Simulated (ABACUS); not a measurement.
The system is In2Pt (Damiaoite).

```
Pt In
1.0
     0.00000    3.18200    3.18200
     3.18200    0.00000    3.18200
     3.18200    3.18200    0.00000
Pt In
1 2
Cartesian
  0.0000 0.0000 0.0000
  4.7730 4.7730 4.7730
  1.5910 1.5910 1.5910
```

| Quantity | Value |
| --- | --- |
| Program | ABACUS 3.10.1 |
| Task | single point |
| Functional | PBE |
| Potentials or basis | PseudoDojo NC SR 0.4.1 PBE standard |
| Cutoff | 1143 eV |
| Density cutoff | 4572 eV |
| Basis | plane waves |
| k mesh | 7 × 7 × 7 |
| Occupations | fermi-dirac, width 0.05 eV |
| Spin | no spin polarisation |

On this cell: pressure 5.7 GPa; largest force zero by symmetry; band gap on the k mesh none (metal or under the smearing width).

The same run follows on a disturbed copy (atoms moved at random, drawn with an rms of 0.05 Å):

```
Pt In
1.0
     0.00000    3.18200    3.18200
     3.18200    0.00000    3.18200
     3.18200    3.18200    0.00000
Pt In
1 2
Direct
  0.99271 0.01385 0.00966
  0.75192 0.74677 0.75092
  0.25233 0.23874 0.23766
```

Problem. What changes?

Solution. The energy (extrapolated to zero smearing) moves by +28.1 meV/atom; pressure 6.5 GPa; largest force 1.145 eV/Å; band gap on the k mesh none (metal or under the smearing width).

Forces in eV/Å, atoms in the order of the input:
```
Pt  -1.021 -0.271 -0.443
In   0.202 -0.134  0.055
In   0.819  0.404  0.388
```

Stress tensor (GPa, compression positive):
```
6.18 0.75 1.26
0.75 6.69 1.50
1.26 1.50 6.64
```

Time and hardware: of two timed runs behind this (PBE single point; inputs of 3 atoms), the shorter took 10 s of wall time and the longer 92 s, on 4 MPI ranks of Intel Xeon Platinum 8488C (Sapphire Rapids). Launch command: `OMP_NUM_THREADS=1 mpirun -np 4 abacus > log`. The hosts were shared with other jobs, which can slow a run.
